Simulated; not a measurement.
The system is TiP.

```xyz
4
Lattice="4.2339 0.0000 0.0000 -2.1170 3.6667 0.0000 0.0000 0.0000 4.8709" Properties=species:S:1:pos:R:3 pbc="T T T"
Ti    0.0000    2.4444    1.2177
Ti    2.1170    1.2222    3.6532
P     2.1170    1.2222    1.2177
P     0.0000    2.4444    3.6532
```

The cell comes from a database or a generator and needn't be the stable form of this composition.

Base run:

```yaml
Program: an electronic-structure code
Functional: r2SCAN
Potentials_or_basis: built-in PAW
Cutoff: "500 eV (not typed: the program's choice for these potentials)"
k_mesh: 7 × 7 × 6
Occupations: fermi-dirac, width 0.05 eV
Spin: no spin polarisation
```

Its results: band gap on the k mesh none (metal or under the smearing width); pressure -0.8 GPa.

Problem. The run is repeated on the same cell with these changes: functional from r2SCAN to LDA; cutoff from 500 eV (not typed: the program's choice for these potentials) to 420 eV (not typed: the program's choice for these potentials). What comes out?

Solution. Band gap on the k mesh none (metal or under the smearing width); pressure -6.3 GPa.

Caveats: the PAW data sets come from PBE, with cores solved anew for the run's functional, which leaves a small shift of forces and pressure.

Wall-clock times with 4 atoms in the input: LDA band structure, 6.5 s; r2SCAN band structure, 10 s. They ran on 2 threads of Arm Neoverse V2. The times give a sense of scale, and aren't a controlled comparison. The hosts were shared, so the times are rough. The program was a development build.
